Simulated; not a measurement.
## TaRu: single point with PBE

Crystal: TaRu.

```
Ta Ru
1.0
     3.18700    0.00000    0.00000
     0.00000    3.18700    0.00000
     0.00000    0.00000    3.18700
Ta Ru
1 1
Direct
  0.50000 0.50000 0.50000
  0.00000 0.00000 0.00000
```

```
Program             : unnamed code
Task                : single point
Functional          : PBE
Potentials or basis : built-in PAW
Cutoff              : 420 eV (not typed: the program's choice for these potentials)
k mesh              : 8 × 8 × 8
Occupations         : gaussian, width 0.026 eV
Spin                : no spin polarisation
```

```yaml
Pressure: -2.9 GPa
Band_gap_on_the_k_mesh: none (metal or under the smearing width)
```

Levels at points of the mesh, in eV from the Fermi level:
| k point | band 12 | band 13 | band 14 | band 15 | band 16 | band 17 | band 18 | band 19 |
| --- | --- | --- | --- | --- | --- | --- | --- | --- |
| (0.00, 0.00, 0.00) | -2.34 | -2.34 | -2.34 | 0.98 | 0.98 | 3.98 | 3.98 | 3.98 |
| (0.00, 0.00, -0.50) | -2.34 | -2.34 | -2.32 | -1.37 | -0.03 | -0.03 | 0.79 | 2.25 |
| (0.00, -0.50, -0.50) | -4.01 | -0.35 | 0.09 | 0.49 | 0.49 | 1.58 | 4.01 | 4.24 |
| (-0.50, -0.50, -0.50) | -2.92 | -2.92 | -2.92 | -0.27 | -0.27 | 4.19 | 4.19 | 6.95 |

Wall time 1.1 s on 2 threads of AMD EPYC 7R13 Processor (Zen 3), with other jobs on the host, peak memory 0.36 GiB.

Spin-orbit coupling is left out, which matters for the levels of Ta.
